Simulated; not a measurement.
# What a change of settings does to a run on YGa2

The cell is COD entry 1523309, as deposited and not checked against the literature; nothing was relaxed.

First run: DFT, PBE, PAW with the program's default frozen-core files, scalar-relativistic.

Command: `dft run input.yaml --threads 1 --pin off --max-ram 4096MiB --backend cpu --events-out ev --progress --plain --runs-dir out` The run took 23 s on 1 thread of Intel(R) Xeon(R) Platinum 8488C (Sapphire Rapids), with other jobs on the host, peak memory 0.53 GiB.

```yaml
crystal:
  lattice:
    - [4.2109987116, 0.0, 0.0]
    - [-2.1054993558, 3.6468318596, 0.0]
    - [0.0, 0.0, 4.112]
  atoms:
    - { symbol: "Y", position: [0.0, 0.0, 0.0] }
    - { symbol: Ga, position: [0.3333333333, 0.6666666667, 0.5] }
    - { symbol: Ga, position: [0.6666666667, 0.3333333333, 0.5] }
kpoints:
  mp_grid: { grid: [11, 11, 10] }
  band_path:
    path:
      - [0.0, 0.0, 0.0]
      - [0.5, 0.0, 0.0]
      - [0.3333333333, 0.3333333333, 0.0]
      - [0.0, 0.0, 0.0]
      - [0.0, 0.0, 0.5]
      - [0.5, 0.0, 0.5]
      - [0.3333333333, 0.3333333333, 0.5]
      - [0.0, 0.0, 0.5]
      - [0.5, 0.0, 0.5]
    npoints: 14
scf:
  occupations: { method: fermi_dirac, width: 0.03 }
hamiltonian:
  xc: pbe
  pseudopotentials: { kind: paw }
output:
  forces: true
  stress: true
  eigenvalues: true
  efg: { contact_densities: true }
  populations: true
  bader: true
  dos: { projected: true, de: 0.2, e_range: [-14, 8] }
  write_density: true
  write_potential: true
  elf: true
  volumetric_format: npy
```

Result: converged; pressure 0.30 GPa; 7 SCF iterations.

Spin polarisation is left out, and whether a magnetic state lies lower isn't shown here.

The input is then changed:

```diff
@@ -24,7 +24,8 @@
 scf:
   occupations: { method: fermi_dirac, width: 0.03 }
+  initial_density: { chi_scale: 0.3 }
 hamiltonian:
   xc: pbe
-  pseudopotentials: { kind: paw }
+  pseudopotentials: { kind: nc, accuracy: standard }
 output:
   forces: true
@@ -33,9 +34,5 @@
   efg: { contact_densities: true }
   populations: true
-  bader: true
-  dos: { projected: true, de: 0.2, e_range: [-14, 8] }
-  write_density: true
-  write_potential: true
-  elf: true
-  volumetric_format: npy
+basis:
+  ecutrho_ratio: 9
```

(1) Predict the outcome of the changed run.

Answers

(1) It was refused before any iteration. The program says:
```
Error: output.efg without hamiltonian.pseudopotentials.kind: paw|paw_fr|all_electron or hamiltonian.pseudopotentials.kind: all_electron — the all-electron EFG reconstruction needs the PAW one-centre densities; drop the efg request, or set kind: paw (paw_fr under spin-orbit coupling) (under a functional that reads the kinetic-energy density, kind: paw is refused in some combinations and carries risks of its own in the rest: see hamiltonian.xc for the refusals and hamiltonian.pseudopotentials.kind for the risks, both in the input reference; kind: paw is refused beside gw.static_remainder)
```
